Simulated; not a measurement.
Here is a calculation.

Contents of input.yaml:

```yaml
crystal:
  lattice:
    - [0.0, 3.182, 3.182]
    - [3.182, 0.0, 3.182]
    - [3.182, 3.182, 0.0]
  atoms:
    - { symbol: Pt, position: [0.0, 0.0, 0.0] }
    - { symbol: In, position: [0.75, 0.75, 0.75] }
    - { symbol: In, position: [0.25, 0.25, 0.25] }
hamiltonian:
  xc: pbe
  pseudopotentials: { kind: paw }
kpoints:
  mp_grid: { grid: [7, 7, 7] }
scf:
  occupations: { method: gaussian, width: 0.025 }
output:
  forces: true
  stress: true
  eigenvalues: true
```

Potentials or basis: built-in PAW.

Launch:

```sh
$ dft run input.yaml --threads 2 --pin off --max-ram 5632MiB --backend cpu --events-out ev --progress --plain --runs-dir out
```

Question: Estimate the band gap on the k mesh.

Answer: None (metal or under the smearing width).

Question: Estimate the pressure.

Answer: 5.6 GPa.

The run has no spin-orbit coupling, so splittings on Pt are missing.
